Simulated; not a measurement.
ZrO2: stable or not

It was relaxed at this level from a cell as deposited in COD.

Computed with DFT PBE, scalar-relativistic, plane waves, PAW. Plane waves to 420 eV, a 4×6×6 mesh through Γ for the 12-atom cell and 0.02 eV Gaussian smearing; no spin polarisation.

```xyz
12
Lattice="5.3231 0.0000 0.0000 0.0000 5.0980 0.0000 0.0000 0.0000 5.1281" Properties=species:S:1:pos:R:3 pbc="T T T"
Zr    5.1606    1.1939    3.8473
Zr    0.1625    3.9040    1.2833
Zr    2.4990    3.9040    3.8473
Zr    2.8241    1.1939    1.2833
O     3.3823    2.2162    4.5908
O     1.9408    2.8817    2.0267
O     0.7208    2.8817    4.5908
O     4.6024    2.2162    2.0267
O     4.1185    4.9205    5.1206
O     1.2047    0.1775    2.5566
O     1.4569    0.1775    5.1206
O     3.8662    4.9205    2.5566
```

The zero of energy is the elements' standard structures at the same level (O₂ as a molecule); no fitted shifts are applied.

Question: These tests were run: energy against the elements; phonons at Γ. What do they show?

Answer:

```tsv
test	result
energy against the elements	−3.397 eV/atom
phonons at Γ	lowest optical mode 117 cm⁻¹
```

It fails none of these tests. Competing phases weren't compared here. Phonons away from Γ weren't computed.

The run for the phonons used a 4×6×6 k mesh.

Wall times, where recorded: PBE single point (12 atoms), 11 s; PBE cell relaxation (2 runs, 12 atoms), 88 to 92 s each; PBE phonon run, 22 min. They ran on one thread of Intel Xeon Platinum 8488C (Sapphire Rapids). The times give a sense of scale, and aren't a controlled comparison. The hosts were shared, and the program was a development build.
